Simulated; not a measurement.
TaRe: enthalpy against pressure

TaRe, Cmmm, a = 3.196 Å, b = 4.593 Å, c = 4.466 Å. The structure is a Materials Project entry; whether it is the stable form wasn't checked. The program: PBE, PAW, 420 eV, Γ-centred 16×16×10 mesh on 2 atoms, Gaussian smearing 0.10 eV; no spin polarisation. Cell and atoms are relaxed at each pressure, and no other structure is tried, so the rows at high pressure may lie past a change of phase. y is the enthalpy over the state at zero pressure; there V0 = 16.390 Å³/atom. The pressures are the targets, met within 0.03 GPa.

```tsv
P (GPa)	y (eV/atom)
-3.0	-0.3086
0.0	0.0000
3.0	0.3053
8.0	0.8071
15.0	1.4964
30.0	?
60.0	5.6368
```

Problem. Fit y = c1 P + c2 P² + c3 P³ to the other rows, say what c1 and c2 mean, and predict the missing value.

Solution. Least squares on the rows shown. y = 0.10229 P − 0.00017898 P² + 6.6478×10⁻⁷ P³. Since dH/dP = V, c1 is V0: 0.10229 eV/GPa × 160.2 = 16.387 Å³ against 16.390; c2 = −V0/(2B0) gives B0 = 286 GPa, where a Birch–Murnaghan fit to the volumes of the same runs (not shown) gives 276 GPa. At P = 30.0 the fit asked for gives 2.9256 eV/atom. The run gave 2.9274 eV/atom, so the fit is 0.0018 eV/atom too low, 0.03 % of the span of the series, against an rms of 0.00010 eV/atom on the fitted rows. With a term in P⁴ added, a fit to the same known rows predicts 2.9283 eV/atom, a smaller miss on the other side.

Spin–orbit coupling is left out, which can shift energies with elements as heavy as these.

Timing: 7 of the runs behind this (inputs of 2 atoms) took 61 s to 1.9 min of wall time each (median 89 s), on one thread (processor not recorded). Among them: PBE cell relaxation, 1.9 min. The program was a development build.
